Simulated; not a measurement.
LaI, DFT, PBEsol, all-electron LAPW, scalar-relativistic, run on 1 thread of Arm Neoverse V2 on a shared host.

The cell is COD entry 4343902, as deposited and not checked against the literature; nothing was relaxed. The listed cell was then made from it by scaling, straining or moving an atom.

Command: `dft run input.yaml --threads 1 --pin off --max-ram 4096MiB --backend cpu --events-out ev --progress --plain --runs-dir out`

```yaml
crystal:
  lattice:
    - [3.9160600523, 0.0, 0.0]
    - [-1.9580300261, 3.391407488, 0.0]
    - [0.0, 0.0, 9.679518152]
  atoms:
    - { symbol: La, position: [0.0, 0.0, 0.0] }
    - { symbol: La, position: [0.0, 0.0, 0.5] }
    - { symbol: I, position: [0.3333333333, 0.6666666667, 0.25] }
    - { symbol: I, position: [0.6666666667, 0.3333333333, 0.75] }
kpoints:
  mp_grid: { grid: [8, 8, 3] }
  band_path:
    path:
      - [0.0, 0.0, 0.0]
      - [0.5, 0.0, 0.0]
      - [0.3333333333, 0.3333333333, 0.0]
      - [0.0, 0.0, 0.0]
      - [0.0, 0.0, 0.5]
      - [0.5, 0.0, 0.5]
      - [0.3333333333, 0.3333333333, 0.5]
      - [0.0, 0.0, 0.5]
      - [0.5, 0.0, 0.5]
    npoints: 5
scf:
  occupations: { method: fermi_dirac, width: 0.02 }
hamiltonian:
  xc: pbesol
  pseudopotentials: { kind: all_electron, lapw: { basis_error: 0.001 } }
output:
  forces: true
  stress: true
  eigenvalues: true
```

Task: How large is the problem that the program sets up?

Result: 20 irreducible k-points, 535 plane waves at Γ, 65 bands.

Task: Estimate the wall time and the peak memory.

Result: 38 s of wall time for 10 SCF iterations, with a peak of 0.39 GiB. Times on shared machines scatter by tens of per cent.
